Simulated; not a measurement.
# YSi2Ir2: computed properties

These are results of an electronic-structure code, DFT PBEsol, scalar-relativistic, plane waves, PAW, not measurements.

Cutoff 420 eV; k points 12×12×12 on the computed 5-atom cell (Γ-centred); Gaussian smearing, width 0.10 eV; no spin polarisation.

The structure is relaxed at this level of theory with its symmetry kept. Whether it is the stable form of this composition wasn't checked.

```cif
data_structure
_symmetry_space_group_name_H-M 'I4/mmm'
_symmetry_Int_Tables_number 139
_cell_length_a 4.0373
_cell_length_b 4.0373
_cell_length_c 9.9090
_cell_angle_alpha 90.000
_cell_angle_beta 90.000
_cell_angle_gamma 90.000
_cell_volume 161.52
loop_
_atom_site_label
_atom_site_type_symbol
_atom_site_symmetry_multiplicity
_atom_site_Wyckoff_symbol
_atom_site_fract_x
_atom_site_fract_y
_atom_site_fract_z
_atom_site_occupancy
Y1 Y 2 a 0.00000 0.00000 0.00000 1
Si1 Si 4 e 0.00000 0.00000 0.37874 1
Ir1 Ir 4 d 0.00000 0.50000 0.25000 1
```

```json
{"Space group": "I4/mmm (No. 139)", "Volume per atom": "16.15 Å³", "Formation energy from the elements' standard states (uncorrected)": "-1.128 eV/atom", "Kohn–Sham band gap": "none (metal)", "Density of states at the Fermi level": "2.09 states/eV per cell", "Löwdin character within 0.5 eV of the Fermi level": "Ir 5d 34 %, Y 4d 32 %, Si 3p 20 %, unprojected 7 %", "Bulk modulus": "189 GPa", "Its pressure derivative": "4.8", "Bader charges (e)": "Y (1 in the cell) 1.67, Si (2 in the cell) 0.70, Ir (2 in the cell) -1.53"}
```

Spin-orbit coupling is left out, which matters for the bands of heavy elements.

Cost: 9 runs of about 15 core-minutes in all, on Arm Neoverse V2 (shared hosts).